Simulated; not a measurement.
# Point defect: H interstitial in AlGaN₂

Method: DFT PBE, scalar-relativistic, plane waves, PAW. Run with 420 eV cutoff, 2×2×2 k-mesh, shifted by half a step, Gaussian smearing of 0.01 eV, collinear spin in charge 0 alone.

Host crystal, relaxed:

```
Al Ga N
1.0
     3.16827    0.00000    0.00000
     0.00000    3.16827    0.00000
     0.00000    0.00000    4.46314
Al Ga N
1 1 2
Direct
  0.50000 0.50000 0.50000
  0.00000 0.00000 0.00000
  0.50000 0.00000 0.73827
  0.00000 0.50000 0.26173
```

Supercell of 32 atoms, rows in host cell vectors: 0 -2 1; 0 2 1; -2 0 -1. Atoms relax at the host's cell from a start displaced at random by 0.06 Å near the defect, so other minima may exist. The cell is small, so energies carry finite-size errors of tenths of an eV. The host's Kohn–Sham gap is 2.65 eV.

Defect: H interstitial, charge -1.

Command:

```bash
dft run input.yaml --threads 4 --pin off --max-ram 10240MiB --backend cpu --events-out ev --progress --plain --runs-dir out
```

The input:

```yaml
crystal:
  lattice:
    - [0.0, -6.3365469518, 4.4631407588]
    - [0.0, 6.3365469518, 4.4631407588]
    - [-6.3365469518, 0.0, -4.4631407588]
  atoms:
    - { symbol: Al, position: [0.5000045713, 0.2486077015, 0.2502696734] }
    - { symbol: Al, position: [0.2470949855, 0.4959453737, 0.243244733] }
    - { symbol: Al, position: [0.7505891625, 0.0007448659, 0.2505390623] }
    - { symbol: Al, position: [0.9984708385, 0.7501455646, 0.2502895991] }
    - { symbol: Al, position: [0.7477367029, 0.4994233288, 0.7487969872] }
    - { symbol: Al, position: [0.9996532879, 0.2534591659, 0.7498926506] }
    - { symbol: Al, position: [0.4996130186, 0.7497499689, 0.7485070526] }
    - { symbol: Al, position: [0.2492610102, -0.0021376955, 0.74879995] }
    - { symbol: Ga, position: [0.747134046, 0.2486843634, -0.000463893] }
    - { symbol: Ga, position: [0.4967890319, 0.5009515093, 0.0028633704] }
    - { symbol: Ga, position: [-0.0014709753, -0.0027347017, -0.0004504362] }
    - { symbol: Ga, position: [0.2485522051, 0.7441797644, -0.0040050971] }
    - { symbol: Ga, position: [-0.0010059619, 0.4994340812, 0.4978501411] }
    - { symbol: Ga, position: [0.2493246564, 0.2491938746, 0.497835247] }
    - { symbol: Ga, position: [0.751013, 0.7508952134, 0.5012581523] }
    - { symbol: Ga, position: [0.5007421077, 0.0011638089, 0.5012409801] }
    - { symbol: "N", position: [0.7435090507, 0.2435472458, 0.2496962381] }
    - { symbol: "N", position: [0.5009945124, 0.4942866366, 0.2592651322] }
    - { symbol: "N", position: [0.9934195267, 0.9936618842, 0.2497438099] }
    - { symbol: "N", position: [0.242902606, 0.7484002915, 0.2535634345] }
    - { symbol: "N", position: [0.987966953, 0.4889478982, 0.7436801078] }
    - { symbol: "N", position: [0.2424673924, 0.2408300102, 0.7450799234] }
    - { symbol: "N", position: [0.7432520247, 0.7434780261, 0.7493851564] }
    - { symbol: "N", position: [0.4933491579, 0.9934252658, 0.7493788032] }
    - { symbol: "N", position: [0.5050660583, 0.2552041634, 0.4995475241] }
    - { symbol: "N", position: [0.2551191826, 0.5052928542, 0.4988216129] }
    - { symbol: "N", position: [0.7559198873, 0.0060697969, 0.5002937509] }
    - { symbol: "N", position: [0.0050400204, 0.7551707223, 0.4995357623] }
    - { symbol: "N", position: [0.7552802204, 0.50527748, 0.9995528768] }
    - { symbol: "N", position: [-0.000169071, 0.2518667733, 0.998455622] }
    - { symbol: "N", position: [0.5105228121, 0.7601513967, 0.9999538253] }
    - { symbol: "N", position: [0.25513598, 0.0054386195, 0.9995396007] }
    - { symbol: H, position: [0.2455604251, 0.4963262593, -0.0015045328] }
  host:
    lattice:
      - [3.1682734759, 0.0, 0.0]
      - [0.0, 3.1682734759, 0.0]
      - [0.0, 0.0, 4.4631407588]
    atoms:
      - { symbol: Al, position: [0.5, 0.5, 0.5] }
      - { symbol: Ga, position: [0.0, 0.0, 0.0] }
      - { symbol: "N", position: [0.5, 0.0, 0.7382749162] }
      - { symbol: "N", position: [0.0, 0.5, 0.2617250838] }
total_charge: -1
basis:
  ecutwfc: 420
  xc_grid: 2
kpoints:
  mp_grid: { grid: [2, 2, 2], shift: [0.5, 0.5, 0.5] }
hamiltonian:
  xc: pbe
scf:
  occupations: { method: gaussian, width: 0.01 }
output:
  forces: true
  stress: false
  eigenvalues: true
  charged_corrections:
    defect_position: [0.25, 0.5, 0.0]
    epsilon: [[9.6244, 0.0, 0.0], [0.0, 9.6244, 0.0], [0.0, 0.0, 9.6691]]
  write_density: true
  write_potential: true
  elf: true
  volumetric_format: npy
relax:
  adjacent_minimum: "off"
  f_tol: 0.025
  max_steps: 45
```

From the output:

```
Warning: RAYON_NUM_THREADS=4 ignored (pool sized by the plan → 4); use --threads N
Crystal: 33 atoms, lattice volume = 358.407 Å³
Basis set: ecut = 420 eV, 6979 PW (Γ), exchange–correlation on 108×108×108 points (8 copies of the dense FFT grid, shifted against one another)
Bands: 138, of which v1, the nominal top of the filled ones, is band 105 counted from 1 (104 counted from 0)
Symmetry: 1 space group operations
Space group: P1 (ITA 1), of the structure as read, at distance tolerance 7.1e-5 Å
k-points: 4 of 8 (time reversal used)
relax step   1: F+E_penalty+E_count = -40740.40822256 eV  Δ(F+E_penalty+E_count) = +0.000e0 eV  max|allowed force component| = 1.527e0 eV/Å  Δτ_max = 0.0000 Å
relax step   2: F+E_penalty+E_count = -40740.76403842 eV  Δ(F+E_penalty+E_count) = -3.558e-1 eV  max|allowed force component| = 4.661e-1 eV/Å  Δτ_max = 0.0880 Å
relax step   3: F+E_penalty+E_count = -40740.80344349 eV  Δ(F+E_penalty+E_count) = -3.941e-2 eV  max|allowed force component| = 2.780e-1 eV/Å  Δτ_max = 0.0280 Å
relax step   4: F+E_penalty+E_count = -40740.81769937 eV  Δ(F+E_penalty+E_count) = -1.426e-2 eV  max|allowed force component| = 4.467e-2 eV/Å  Δτ_max = 0.0307 Å
relax step   5: F+E_penalty+E_count = -40740.81804317 eV  Δ(F+E_penalty+E_count) = -3.438e-4 eV  max|allowed force component| = 3.504e-3 eV/Å  Δτ_max = 0.0063 Å
SCF converged after 5 iterations
Free energy (F): -40740.818043 eV
E sigma→0 (E₀):  -40740.818043 eV
Fermi energy:    10.466507 eV
```

The relaxation gained 0.41 eV in 5 steps. Time: 50 s on 4 threads of Intel(R) Xeon(R) Processor @ 2.70GHz, on a shared host, peak memory 1.2 GiB.